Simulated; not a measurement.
## Deforming CdTe

```
Cd Te
1.0
     0.00000    3.20500    3.20500
     3.20500    0.00000    3.20500
     3.20500    3.20500    0.00000
Cd Te
1 1
Cartesian
  0.0000 0.0000 0.0000
  4.8075 4.8075 4.8075
```

Atoms are numbered in the order listed.

The cell is COD entry 1010539, as deposited and not checked against the literature; nothing was relaxed. It differs from other determinations.

No spin–orbit coupling, which matters for the heavy atoms here.

Method: DFT, PBE, all-electron LAPW, scalar-relativistic.

Sampling and basis: a Γ-centred 9×9×9 k mesh, Fermi–Dirac smearing of 0.08 eV, basis error target 1 meV/atom, no spin polarisation.

The unchanged cell is at 4.25 GPa, so energy changes include a term −P ΔV where the volume moves.

x, y and z are the Cartesian axes of the cell as listed; fractional coordinates follow a strain, and an engineering shear is twice the off-diagonal strain component.

Task: With this change (x and y strained by -2 %, z held), what becomes of the energy and stress and gap?

Result: Energy change +44 meV/atom; stress change (xx, yy, zz, yz, xz, xy) 2.46, 2.46, 2.23, 0.00, 0.00, 0.00 GPa, compression positive; gap on the k mesh 0.87 → 0.97 eV.

Task: With this change (z strained by -2 % at fixed volume), what becomes of the energy and stress and gap?

Result: Energy change under 1 meV/atom; stress change (xx, yy, zz, yz, xz, xy) -0.14, -0.14, 0.22, 0.00, 0.00, 0.00 GPa, compression positive; gap on the k mesh 0.87 → 0.81 eV.

Task: With this change (atom 1 (Cd) moved by (0.0000, 0.0000, 0.2000) Å), what becomes of the energy and stress and forces and gap?

Result: Energy change +52 meV/atom; stress change (xx, yy, zz, yz, xz, xy) 0.98, 0.98, 0.10, 0.00, 0.00, -3.86 GPa, compression positive; change of the force on Cd1 (0.000, 0.000, -1.028) eV/Å; gap on the k mesh 0.87 → 0.80 eV.

Task: What force constant does this one finite step give for Cd1 along its displacement (all its periodic images move with it)?

Result: k = −ΔF·u/|u|² = 5.14 eV/Å², so the force pulls the atom back.

Timing: 4 timed runs behind this (inputs of 2 atoms) needed 28 to 74 s of wall time each, on one thread of Arm Neoverse V2. Launch command: `dft run input.yaml --threads 1 --pin off --max-ram 2048MiB --backend cpu --events-out ev --progress --plain --runs-dir out`. The hosts were shared, so the times are rough. The program was a development build.
